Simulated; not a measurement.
The system is LaIn3.

```
La In
1.0
     4.77405    0.00000    0.00000
     0.00000    4.77405    0.00000
     0.00000    0.00000    4.77405
La In
1 3
Direct
  0.00000 0.00000 0.00000
  0.50000 0.50000 0.00000
  0.00000 0.50000 0.50000
  0.50000 0.00000 0.50000
```

The cell comes from a database or a generator and needn't be the stable form of this composition.

* Program: an electronic-structure code
* Task: single point
* Functional: PBE
* Potentials or basis: built-in PAW
* Cutoff: 420 eV (not typed: the program's choice for these potentials)
* k mesh: 6 × 6 × 6
* Occupations: fermi-dirac, width 0.05 eV
* Spin: no spin polarisation

On this cell: pressure 0.8 GPa; largest force zero by symmetry; band gap on the k mesh none (metal or under the smearing width).

The same run follows on a disturbed copy (atoms moved at random, drawn with an rms of 0.05 Å):

```
La In
1.0
     4.77405    0.00000    0.00000
     0.00000    4.77405    0.00000
     0.00000    0.00000    4.77405
La In
1 3
Direct
  0.99466 0.02327 0.00947
  0.50126 0.49876 0.99891
  0.00557 0.50008 0.49994
  0.49872 0.00304 0.49973
```

Task: What does the disturbed cell give?

Result: The energy (extrapolated to zero smearing) moves by +11.8 meV/atom; pressure 1.0 GPa; largest force 0.735 eV/Å; band gap on the k mesh none (metal or under the smearing width).

Forces on the atoms (eV/Å):
```
La   0.150 -0.667 -0.271
In  -0.072  0.361  0.006
In  -0.049  0.342  0.133
In  -0.029 -0.036  0.131
```

Stress tensor (GPa, compression positive):
```
 1.02 -0.07 -0.01
-0.07  1.02  0.07
-0.01  0.07  0.99
```

Timing: of two timed runs behind this (PBE single point; inputs of 4 atoms), the shorter needed 1.5 s of wall time and the longer 14 s, on 2 threads of AMD EPYC 7B13 (Zen 3). Launch command: `dft run input.yaml --threads 2 --pin off --max-ram 5120MiB --backend cpu --events-out ev --progress --plain --runs-dir out`. The hosts were shared with other jobs. The program was a development build.
